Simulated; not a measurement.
The system is CrBrO.

```
Br Cr O
1.0
     3.23200    0.00000    0.00000
     0.00000    3.86300    0.00000
     0.00000    0.00000    8.36000
Br Cr O
2 2 2
Cartesian
  1.6160 0.0000 5.6848
  0.0000 1.9315 2.6752
  0.0000 0.0000 7.5073
  1.6160 1.9315 0.8527
  1.6160 0.0000 0.2926
  0.0000 1.9315 8.0674
```

| Item | Value |
| --- | --- |
| Program | unnamed code |
| Task | relaxation of cell and atoms |
| Functional | PBEsol |
| Potentials or basis | built-in PAW |
| Cutoff | 420 eV (not typed: the program's choice for these potentials) |
| k mesh | 8 × 7 × 4 |
| Occupations | fermi-dirac, width 0.05 eV |
| Spin | collinear spin, ferromagnetic start |
| Starting moments | [0.0, 0.0, 3.0, 3.0, 0.0, 0.0] μB |

At the start: volume 17.40 Å³/atom.

Task: Where does the relaxation end?

Result: It ends after 7 steps and the volume is 17.49 Å³/atom (+0.6 %); space group Pmmn (No. 59, to 0.05 Å); moment 6.00 μB per cell.

The path:
```
step  energy change (eV)  largest force (eV/Å)  volume (Å³)
   1              0.0000                1.0782       104.38
   2             -0.0892                0.4966       105.59
   3             -0.1278                0.1080       105.29
   4             -0.1286                0.0227       105.22
   5             -0.1291                0.0045       105.01
   6             -0.1292                0.0005       104.96
   7             -0.1304                0.0004       104.96
```

Final structure:
```
Br Cr O
1.0
     3.25416    0.00000    0.00000
     0.00000    3.83192    0.00000
     0.00000    0.00000    8.41755
Br Cr O
2 2 2
Direct
  0.50000 0.00000 0.68422
  0.00000 0.50000 0.31578
  0.00000 0.00000 0.90190
  0.50000 0.50000 0.09810
  0.50000 0.00000 0.04683
  0.00000 0.50000 0.95317
```

Caveat: the plane-wave basis is chosen anew once the cell has moved, so the energies of steps on either side of that aren't comparable; this functional lacks dispersion, which binds the layers, so the pressure and a relaxed spacing across them are unreliable; only a ferromagnetic start was run, and an antiferromagnetic order may lie lower in energy; the PAW data sets come from PBE, with cores solved anew for the run's functional, which leaves a small shift of forces and pressure.

The PBEsol cell relaxation behind this (6 atoms in its input) took 5.2 min of wall time on 2 threads of Intel Xeon at 2.5 GHz (Skylake/Cascade Lake), with a peak memory of 0.65 GiB. The command was `dft run input.yaml --threads 2 --pin off --max-ram 5632MiB --backend cpu --events-out ev --progress --plain --runs-dir out`. The host was shared, and the program was a development build.
